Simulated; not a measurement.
# Relaxing Sn₈S₁₅

All numbers below come from DFT PBE+D3(BJ), scalar-relativistic, plane waves, PAW. Run with 420 eV cutoff, 2×2×2 k-mesh, Gaussian smearing of 0.01 eV, no spin polarisation.

What was changed: S vacancy (site b), charge +0, atoms relaxed at the host's cell.

In a supercell of 23 atoms the defect feels its periodic images.

Spin polarisation was left out.

Command:

```bash
dft run input.yaml --threads 4 --pin off --max-ram 10240MiB --backend cpu --events-out ev --progress --plain --runs-dir out
```

Input:

```yaml
crystal:
  lattice:
    - [-3.6685056985, 6.3540382577, 0.0]
    - [-3.6685056986, -6.3540382577, 0.0]
    - [0.0, 0.0, 11.6526799943]
  atoms:
    - { symbol: Sn, position: [0.1643930605, 0.3427564365, 0.6198257504] }
    - { symbol: Sn, position: [0.655693187, 0.3402922896, 0.6273969063] }
    - { symbol: Sn, position: [0.1666666667, 0.8333333333, 0.6250803662] }
    - { symbol: Sn, position: [0.6799189641, 0.8346528082, 0.625298294] }
    - { symbol: Sn, position: [0.8333333333, 0.1666666667, 0.1250803662] }
    - { symbol: Sn, position: [0.3333333333, 0.1666666667, 0.1250803662] }
    - { symbol: Sn, position: [0.8333333333, 0.6666666667, 0.1250803662] }
    - { symbol: Sn, position: [0.3333333333, 0.6666666667, 0.1250803662] }
    - { symbol: S, position: [0.3333333333, 0.1666666667, 0.7518804125] }
    - { symbol: S, position: [0.8333333333, 0.6666666667, 0.7518804125] }
    - { symbol: S, position: [0.3333333333, 0.6666666667, 0.7518804125] }
    - { symbol: S, position: [0.1666666667, 0.3333333333, 0.2518804125] }
    - { symbol: S, position: [0.6666666667, 0.3333333333, 0.2518804125] }
    - { symbol: S, position: [0.1666666667, 0.8333333333, 0.2518804125] }
    - { symbol: S, position: [0.6666666667, 0.8333333333, 0.2518804125] }
    - { symbol: S, position: [0.5, 0.5, 0.9980412213] }
    - { symbol: S, position: [0.0, 0.5, 0.9980412213] }
    - { symbol: S, position: [0.5, 1.0, 0.9980412213] }
    - { symbol: S, position: [0.0, 1.0, 0.9980412213] }
    - { symbol: S, position: [0.5, 0.0, 0.4980412213] }
    - { symbol: S, position: [0.0, 0.0, 0.4980412213] }
    - { symbol: S, position: [0.5, 0.5, 0.4980412213] }
    - { symbol: S, position: [0.0, 0.5, 0.4980412213] }
  host:
    lattice:
      - [3.6685056985, 0.0, 0.0]
      - [-1.8342528492, 3.1770191289, 0.0]
      - [0.0, 0.0, 11.6526799943]
    atoms:
      - { symbol: Sn, position: [0.3333333333, 0.6666666667, 0.6250803662] }
      - { symbol: Sn, position: [0.6666666667, 0.3333333333, 0.1250803662] }
      - { symbol: S, position: [0.6666666667, 0.3333333333, 0.7518804125] }
      - { symbol: S, position: [0.3333333333, 0.6666666667, 0.2518804125] }
      - { symbol: S, position: [0.0, 0.0, -0.0019587787] }
      - { symbol: S, position: [0.0, 0.0, 0.4980412213] }
basis:
  ecutwfc: 420
  xc_grid: 2
kpoints:
  mp_grid: { grid: [2, 2, 2], shift: [0.0, 0.0, 0.0] }
hamiltonian:
  xc: pbe
  dispersion: d3bj
scf:
  occupations: { method: gaussian, width: 0.01 }
output:
  forces: true
  stress: false
  eigenvalues: true
  charged_corrections:
    defect_position: [0.83333333, 0.16666667, 0.75188041]
    epsilon: [[18.9408, 0.0, 0.0], [0.0, 18.9408, 0.0], [0.0, 0.0, 7.1365]]
  write_density: true
  write_potential: true
  elf: true
  volumetric_format: npy
relax:
  adjacent_minimum: "off"
  f_tol: 0.025
  max_steps: 45
```

F is the free energy.

Steps:

```tsv
step	F − F(1) (eV)	largest force component (eV/Å)
1	0.0000	0.775
2	-0.0303	0.729
3	-0.2086	0.257
4	-0.2750	0.408
5	-0.3930	0.663
6	-0.4226	0.735
7	-0.6019	0.302
8	-0.5597	0.409
9	-0.6430	0.089
10	-0.6496	0.087
11	-0.6526	0.037
12	-0.6533	0.005
```

Relaxed structure:

```xyz
23
Lattice="-3.6685 6.3540 0.0000 -3.6685 -6.3540 0.0000 0.0000 0.0000 11.6527" Properties=species:S:1:pos:R:3 pbc="T T T"
Sn   -2.0161   -0.9847    7.0275
Sn   -3.6940    1.9197    7.0271
Sn   -3.6789   -4.2436    7.2865
Sn   -5.7219   -1.1873    7.8991
Sn   -3.6362    4.2501    1.4646
Sn   -1.8024    1.0728    1.4177
Sn   -5.4656    1.0741    1.4445
Sn   -3.6331   -2.1001    1.4440
S    -1.8687    1.0371    8.7069
S    -5.3556    1.3428    8.7844
S    -3.3476   -2.1357    8.7840
S    -1.8108   -1.0232    2.9200
S    -3.6220    2.1138    2.9202
S    -3.6442   -4.2262    2.9095
S    -5.4838   -1.0527    2.9177
S    -3.6455    0.0088   11.6124
S    -1.7773   -3.1486   11.6395
S    -5.4707   -3.1510   11.6039
S    -3.6252   -6.3461   11.6041
S    -1.8915    3.1461    5.8699
S    -0.0539   -0.0358    5.8690
S    -4.0234   -0.2075    5.8179
S    -1.8352   -3.1796    5.7215
```

The run converged. It took 2 min on 4 threads of Arm Neoverse V2, on a shared host, peak memory 1.8 GiB.